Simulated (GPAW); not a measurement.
A run of GPAW 26.7.0 is set up as follows.

The input run.py:

```python
from ase import Atoms
from ase.filters import FrechetCellFilter
from ase.io import write
from ase.optimize import BFGS
from ase.units import GPa
from gpaw import GPAW, PW, setup_paths

setup_paths.insert(0, '.')

atoms = Atoms(['Zr', 'S'],
              cell=[[0.0, 2.625, 2.625],
                    [2.625, 0.0, 2.625],
                    [2.625, 2.625, 0.0]],
              scaled_positions=[[0.0, 0.0, 0.0],
                                [0.5, 0.5, 0.5]],
              pbc=True)

calc = GPAW(mode=PW(600),
            xc='PBEsol',
            kpts={'size': (9, 9, 9), 'gamma': True},
            occupations={'name': 'fermi-dirac', 'width': 0.05},
            nbands=19,
            convergence={'density': 1e-05, 'forces': 0.0001},
            maxiter=150,
            txt='gpaw.txt')
atoms.calc = calc
opt = BFGS(FrechetCellFilter(atoms, scalar_pressure=2 * GPa), trajectory='relax.traj', logfile='-')
done = opt.run(fmax=0.02, steps=60)
calc.write('gs.gpw')
write('result.traj', atoms)
print('Converged:', done)
print('Cell:', atoms.cell.cellpar().round(4))
print('Volume:', round(atoms.get_volume(), 4))
print(atoms.get_scaled_positions().round(5))
```

Potentials or basis: PAW data sets generated in the run's folder for this functional, pw.

The run is started by

```sh
$ gpaw-setup -f PBEsol S Zr
$ OMP_NUM_THREADS=1 python run.py
```

Task: Predict the band gap on the k mesh.

Result: None (metal or under the smearing width).

Task: Estimate the relaxed volume.

Result: 16.94 Å³/atom.

Task: Predict the relaxed cell.

Result: a = 3.632 Å, b = 3.632 Å, c = 3.632 Å, α = 60.00°, β = 60.00°, γ = 60.00°.

Task: Predict the space group after relaxing (to 0.05 Å).

Result: Fm-3m (No. 225).

Final structure:
```
Zr S
1.0
     0.00000    2.56816    2.56816
     2.56816    0.00000    2.56816
     2.56816    2.56816    0.00000
Zr S
1 1
Direct
  0.00000 0.00000 0.00000
  0.50000 0.50000 0.50000
```

Caveat: the real-space grid changes only in steps as the cell moves.

Run time: the PBEsol cell relaxation behind this (2 atoms in its input) took 61 s (wall time) on one thread of Arm Neoverse V2. The host was shared, so the time is rough.
